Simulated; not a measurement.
# CaTiO3, space group Cmmm: a scan of the Hubbard U

With the program's Python interface.

The cells in order, each with its output:

```python
import warnings

import dft as az
import numpy as np
from tabulate import tabulate
```

```python
def count_gap(report):
    # lowest empty less highest filled band, counting bands; zero where they overlap
    return max(report.get("gap_by_band_count_ev") or 0.0, 0.0)
```

```python
warnings.simplefilter("ignore", az.DeckWarning)
```

```python
structure = (
    az.Lattice.from_parameters(5.302, 5.366, 3.777, alpha=90, beta=90, gamma=90)
    .space_group(65, hermann_mauguin="Cmmm")
    .atom("Ca", (0.5, 0.0, 0.0))
    .atom("Ti", (0.0, 0.0, 0.5))
    .atom("O", (0.0, 0.0, 0.0))
    .atom("O", (0.25, 0.25, 0.5))
    .primitive()
)
```

```python
[site.symbol for site in structure.resolved().sites]
```

    ['Ca', 'Ti', 'O', 'O', 'O']

```python
job = structure.calculation()
job = job.occupations(az.OccupationsMethod.FERMI_DIRAC, width=0.05)
job = job.basis(510).functional("PBEsol", dispersion="d4")
job = job.kpoints(6, 6, 6, center="gamma")
job = job.band_table()
rows = []
for u in [2.0, 4.0, 6.0, 8.0]:
    report = job.hubbard("Ti", "d", u_eff=u).run(threads=1).report
    shell = report["hubbard"]["n_scf"]
    rows.append((u, count_gap(report), sum(shell) / len(shell), report["n_iterations"]))
print(tabulate(rows, headers=["U_eff eV", "gap by band count eV", "Ti d occupation (projector)", "iterations"], floatfmt=".4f", tablefmt="pipe"))
print("eigenvalues of the first occupation matrix at the last U, by spin:")
for channel in report["hubbard"]["n_eig"][0]:
    print("  ", " ".join(f"{n:.3f}" for n in channel))
```

    |   U_eff eV |   gap by band count eV |   Ti d occupation (projector) |   iterations |
    |-----------:|-----------------------:|------------------------------:|-------------:|
    |     2.0000 |                 2.1813 |                        2.3788 |            9 |
    |     4.0000 |                 2.4587 |                        2.2949 |            9 |
    |     6.0000 |                 2.7790 |                        2.2071 |            9 |
    |     8.0000 |                 3.1495 |                        2.1157 |            9 |
    eigenvalues of the first occupation matrix at the last U, by spin:
       0.150 0.150 0.150 0.304 0.305

From U = 2 to 8 eV the gap on the mesh goes from 2.18 eV to 3.15 eV.

Caveats:
- No spin polarisation was allowed.
- Semilocal gaps usually lie well under measured ones.
- In a crystal with a gap the Fermi level's place inside it depends on smearing and mesh.
- The structure is a deposited one; some such entries were measured under pressure or heat, so a shift against it needn't be the functional's error alone.
- Gaps and levels are Kohn-Sham values on a finite set of k-points.
- Shell occupations and the effect of U depend on the projectors; a run with no .spin step is spin-unpolarised, and each U may end in a state that isn't the lowest.
- Run time: 24 s on 1 thread of Arm Neoverse V2, on a shared host, peak memory 0.48 GiB.
